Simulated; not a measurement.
Input file:

```yaml
crystal:
  lattice:
    - [-2.1025466287, 2.1025466287, 5.497313384]
    - [2.1025466287, -2.1025466287, 5.497313384]
    - [2.1025466287, 2.1025466287, -5.497313384]
  atoms:
    - { symbol: Sr, position: [0.0, 0.0, 0.0] }
    - { symbol: Cu, position: [0.25, 0.75, 0.5] }
    - { symbol: Cu, position: [0.75, 0.25, 0.5] }
    - { symbol: As, position: [0.6291652947, 0.6291652947, 0.0] }
    - { symbol: As, position: [0.3708347053, 0.3708347053, 0.0] }
basis:
  ecutwfc: 420
kpoints:
  mp_grid: { grid: [12, 12, 12] }
  band_path:
    path:
      - [[0.0, 0.0, 0.0], [0.0, 0.0, 0.5], [0.25, 0.25, 0.25], [0.0, 0.5, 0.0], [0.0, 0.0, 0.0], [0.5, 0.5, -0.5], [0.28657045, 0.71342955, -0.28657045]]
      - [[-0.28657045, 0.28657045, 0.28657045], [0.0, 0.0, 0.0]]
      - [[0.0, 0.0, 0.5], [-0.0731409, 0.0731409, 0.5]]
      - [[0.5, 0.5, -0.0731409], [0.5, 0.5, -0.5]]
    npoints: 14
hamiltonian:
  xc: pbe
scf:
  occupations: { method: gaussian, width: 0.1 }
  n_extra_bands: 12
output:
  forces: true
  stress: true
  eigenvalues: true
  populations: true
  dos: { projected: true, de: 0.02, nscf_kmesh: { grid: [18, 18, 18] } }
  bader: true
  write_density: true
  write_potential: true
  elf: true
  volumetric_format: npy
```

Run as
```bash
dft run input.yaml --threads 2 --pin off --max-ram 5120MiB --backend cpu --events-out ev --progress --plain --runs-dir out
```

These are results of DFT PBE, scalar-relativistic, plane waves, PAW, not measurements.

Abridged output:

```
scf.n_extra_bands = 12 over 39 filled bands (N_el = 78.0): the run solves 51 bands
Pseudopotentials: kind: paw
Pseudopotential: Sr, paw, valence charge 10, recommended cutoff 420 eV (normal)
Pseudopotential: Cu, paw, valence charge 19, recommended cutoff 420 eV (normal)
Pseudopotential: As, paw, valence charge 15, recommended cutoff 420 eV (normal)
Functional definition: PBE
Crystal: 5 atoms, lattice volume = 97.208 Å³
Basis set: ecut = 420 eV, 1903 PW (Γ), exchange–correlation on 90×90×90 points (8 copies of the dense FFT grid, shifted against one another)
Bands: 51, of which v1, the nominal top of the filled ones, is band 39 counted from 1 (38 counted from 0)
Symmetry: 16 space group operations
Space group: I4/mmm (ITA 139), of the structure as read, at distance tolerance 4.6e-5 Å
k-points: 163 of 1728
Initial density: superposition of atomic densities (neutral atoms: chi_scale 0, normalization atom), corrected by the library's trained network
Initial wavefunctions: pseudopotential atomic-orbital guess
Functional: x = pbe(κ = 0.804, μ = 0.21951497), c = pbe(β = 0.06672455)
SCF iter   1: F=—  HF=-26509.413119 eV  |F-HF|=—  |Δ(HF+E_count)|=         —  Δρ=2.17e-3  dr2=1.10e-2  ethr=1.77e-3  ⟨swp⟩=7.2  Hψ=35491  notcnv=0  defer=241
SCF iter   2: F=—  HF=-26509.417371 eV  |F-HF|=—  |Δ(HF+E_count)|=   4.25e-3  Δρ=1.15e-3  dr2=1.23e-3  ethr=1.41e-5  ⟨swp⟩=2.0  Hψ=11997  notcnv=0  defer=311
SCF iter   3: F=—  HF=-26509.417281 eV  |F-HF|=—  |Δ(HF+E_count)|=   8.98e-5  Δρ=5.78e-4  dr2=4.97e-4  ethr=1.57e-6  ⟨swp⟩=2.0  Hψ=9939  notcnv=0  defer=311
SCF iter   4: F=—  HF=-26509.417226 eV  |F-HF|=—  |Δ(HF+E_count)|=   5.54e-5  Δρ=2.11e-4  dr2=1.33e-4  ethr=6.37e-7  ⟨swp⟩=2.2  Hψ=9945  notcnv=0  defer=311
SCF iter   5: F=—  HF=-26509.417206 eV  |F-HF|=—  |Δ(HF+E_count)|=   1.95e-5  Δρ=1.30e-4  dr2=4.07e-5  ethr=1.71e-7  ⟨swp⟩=1.9  Hψ=8924  notcnv=0  defer=311
SCF iter   6: F=—  HF=-26509.417244 eV  |F-HF|=—  |Δ(HF+E_count)|=   3.77e-5  Δρ=5.37e-5  dr2=8.89e-6  ethr=5.21e-8  ⟨swp⟩=1.6  Hψ=7941  notcnv=0  defer=311
SCF iter   7: F=—  HF=-26509.417242 eV  |F-HF|=—  |Δ(HF+E_count)|=   2.15e-6  Δρ=2.77e-5  dr2=2.25e-6  ethr=1.14e-8  ⟨swp⟩=2.0  Hψ=11706  notcnv=0  defer=311
SCF iter   8: F=—  HF=-26509.417241 eV  |F-HF|=—  |Δ(HF+E_count)|=   4.46e-7  Δρ=7.23e-6  dr2=1.60e-7  ethr=2.88e-9  ⟨swp⟩=2.0  Hψ=9173  notcnv=0  defer=311
SCF iter   9: F=-26509.417241 eV  HF=-26509.417241 eV  |F-HF|=2.48e-8  |Δ(HF+E_count)|=   3.25e-8  Δρ=3.65e-6  dr2=3.52e-8  ethr=1.28e-10  ⟨swp⟩=15.1  Hψ=61526  notcnv=0
SCF 1 converged in 9 iterations: F = -26509.417241 eV  dr2 = 3.52e-8
SCF converged after 9 iterations
Free energy (F): -26509.417241 eV
Harris-Foulkes:  -26509.417241 eV  (|F-HF|=2.48e-8)
Internal energy: -26509.406253 eV  (E = F + TS)
E sigma→0 (E₀):  -26509.411747 eV
Entropy (-TS):   -0.010988 eV (-2.198 meV/atom)
Fermi energy:    11.944849 eV
--- Per-component energies (eV) ---
  E_band       = -1388.665835
  E_kinetic    = 1051.822142
  E_local      = -15249.694625  (includes V_loc(G=0)·N_el)
  E_nonlocal   = -352.624147
  E_hartree    = 7102.958306
  E_xc         = -510.945608
  E_vxc        = -551.928248  (∫ρ·V_xc dr)
  E_paw        = -9697.265828  (= ΣΔE_a)
  E_vpaw       = -492.138762  (= ΣTr[D̂ρ^β])
  E_aug_tail   = 0.000604  (compensation charges beyond the density's cutoff)
  E_ewald      = -8853.657097
  E_smearing   = -0.010988  (= −TS)
--- Forces (eV/Å), atoms counted from 1 ---
  atom   1  Sr     0.00000000     0.00000000     0.00000000
  atom   2  Cu     0.00000000     0.00000000     0.00000000
  atom   3  Cu     0.00000000     0.00000000     0.00000000
  atom   4  As     0.00000000     0.00000000     0.00438584
  atom   5  As     0.00000000     0.00000000    -0.00438584
--- Stress (GPa, compression-positive) ---
       -0.038900       0.000000       0.000000
        0.000000      -0.038900       0.000000
        0.000000       0.000000       0.022771
  P = ⅓ Tr σ = -0.0183 GPa (-0.183 kbar)
--- Band table (eV; the first three rows and the last of 163) ---
  k-point 0: bands = ["-100.9010", "-100.9001", "-58.2851", "-58.2837", "-58.2836", "-58.2836", "-58.2756", "-58.2756", "-23.7140", "-23.6873", "-23.6873", "-23.6844", "-23.6791", "-23.6791", "-23.6158", "-23.6155", "-23.6117", "-23.6101", "-23.4631", "-5.5447", "-5.4786", "-5.4786", "-0.6188", "1.7035", "5.9843", "7.8491", "7.8491", "8.2029", "8.3080", "8.5626", "8.5626", "9.0322", "9.1442", "9.2380", "9.5955", "9.8774", "9.8774", "11.9463", "11.9463", "12.5420", "13.7674", "13.9510", "14.1254", "16.2030", "16.2515", "16.9051", "17.7308", "17.7308", "19.8099", "19.8099", "20.2153"]
  k-point 1: bands = ["-100.9009", "-100.9001", "-58.2851", "-58.2838", "-58.2836", "-58.2830", "-58.2762", "-58.2755", "-23.7140", "-23.6877", "-23.6873", "-23.6844", "-23.6791", "-23.6790", "-23.6158", "-23.6154", "-23.6117", "-23.6101", "-23.4619", "-5.5404", "-5.4961", "-5.4877", "-0.5303", "1.6875", "6.0632", "7.7229", "7.8683", "8.2248", "8.3448", "8.4066", "8.6095", "9.0197", "9.1340", "9.2065", "9.3771", "9.8160", "9.9274", "11.4279", "11.4904", "13.2518", "14.1102", "14.2814", "14.4564", "16.1018", "16.5227", "16.8375", "17.6931", "17.7996", "18.8352", "19.5530", "19.8175"]
  k-point 2: bands = ["-100.9009", "-100.9002", "-58.2849", "-58.2839", "-58.2838", "-58.2814", "-58.2778", "-58.2754", "-23.7138", "-23.6886", "-23.6874", "-23.6843", "-23.6792", "-23.6789", "-23.6156", "-23.6151", "-23.6122", "-23.6102", "-23.4583", "-5.5372", "-5.5293", "-5.5127", "-0.2963", "1.6517", "6.2266", "7.4702", "7.9158", "7.9241", "8.2861", "8.4265", "8.7279", "8.9927", "9.0878", "9.1267", "9.1508", "9.6376", "9.9390", "10.8579", "10.9282", "14.1103", "14.3614", "14.7676", "15.5787", "15.6721", "16.6526", "17.0398", "17.5964", "17.5988", "17.9116", "19.5038", "19.9104"]
  k-point 162: bands = ["-100.9009", "-100.9001", "-58.2851", "-58.2837", "-58.2836", "-58.2836", "-58.2756", "-58.2756", "-23.7145", "-23.6882", "-23.6882", "-23.6841", "-23.6782", "-23.6782", "-23.6164", "-23.6149", "-23.6110", "-23.6107", "-23.4628", "-5.5742", "-5.4791", "-5.4791", "0.2890", "0.3697", "6.9948", "7.8864", "7.8864", "8.1168", "8.3130", "8.4101", "8.4101", "8.9069", "9.2386", "9.5955", "9.8585", "9.8585", "10.8564", "10.9131", "12.2761", "12.7662", "12.7662", "13.2157", "16.2378", "16.2607", "16.5079", "16.6860", "16.7416", "16.9091", "16.9091", "16.9499", "16.9499"]
--- Löwdin populations: 5 sites ---
  site symbol q [e]
     0     Sr      8.3947
     1     Cu     18.4506
     2     Cu     18.4506
     3     As     16.0039
     4     As     16.0039
  spilling = 0.008926 (of n_electrons = 78.000000)
--- Bader charges: 5 sites ---
  site symbol charge [e]  shift [e]
     0     Sr      1.3738     0.0000
     1     Cu      0.0715     0.0039
     2     Cu      0.0715     0.0039
     3     As     -0.7584     0.0039
     4     As     -0.7585     0.0039
  estimated error of the sums over rays = 8.2e-4 e
```

The calculation finished and met its thresholds.

The run took 110 s on 2 threads of Arm Neoverse V2, on a shared host, peak memory 1.5 GiB.